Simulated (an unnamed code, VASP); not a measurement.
One calculation of GeSe, two programs

Contents of INCAR:

```
ALGO = Normal
EDIFF = 1E-7
ENCUT = 520
GGA = PE
ISIF = 2
ISMEAR = 0
IVDW = 12
LASPH = True
LCHARG = True
LELF = True
LREAL = False
LVHAR = True
LWAVE = False
NBANDS = 17
NELM = 100
PREC = Accurate
SIGMA = 0.01
```

KPOINTS

```
k-points
0
Gamma
  12 12 12
```

POSCAR

```
GeSe
1.0
    0.0000000000      2.7060878503      2.7060878503
    2.7060878503      0.0000000000      2.7060878503
    2.7060878503      2.7060878503      0.0000000000
Ge Se
1 1
Direct
    0.0000000000      0.0000000000      0.0000000000
    0.5000000000      0.5000000000      0.5000000000
```

Input for the unnamed code:

```yaml
crystal:
  lattice:
    - [0.0, 2.7060878503, 2.7060878503]
    - [2.7060878503, 0.0, 2.7060878503]
    - [2.7060878503, 2.7060878503, 0.0]
  atoms:
    - { symbol: Ge, position: [0.0, 0.0, 0.0] }
    - { symbol: Se, position: [0.5, 0.5, 0.5] }
basis:
  ecutwfc: 420
kpoints:
  mp_grid: { grid: [12, 12, 12] }
hamiltonian:
  xc: pbe
  dispersion: d3bj
scf:
  occupations: { method: gaussian, width: 0.01 }
output:
  forces: true
  stress: true
  eigenvalues: true
```

Alike in both runs: task single point; functional PBE; dispersion D3(BJ); k mesh 12 × 12 × 12; occupations gaussian, width 0.01 eV; no spin polarisation.

```csv
,VASP,unnamed code
version,VASP 6.6.1,unnamed code
potentials or method,"VASP PAW PBE potentials, release 64 (Ge_d, Se)","scalar-relativistic, plane waves, PAW"
plane-wave cutoff (eV),520,420
valence electrons in the cell,20,30
```

|  | VASP | unnamed code | unnamed code less VASP |
| --- | --- | --- | --- |
| gap on the k mesh at the Fermi level (eV) | 0.41 | 0.41 | +0.001 |
| least direct gap on the mesh (eV) | 0.45 | 0.46 | +0.004 |
| pressure (GPa) | 7.3 | 7.2 | -0.09 |

With one functional, cell and mesh, what is left measures potentials, basis and numerics. The two sets of potentials don't hold the same shells in valence.

A k mesh can miss the band edges.

How long it took:

- unnamed code: 5.6 s of wall time on 1 thread of an Arm Neoverse N1, started by `dft run input.yaml --threads 1 --pin off --max-ram 2560MiB --backend cpu --events-out ev --progress --plain --runs-dir out`.

Each time is that of a single run on a host shared with other jobs, which can slow it. A run may also have computed things that aren't shown. The unnamed code was a development build. These times show the scale of the cost.
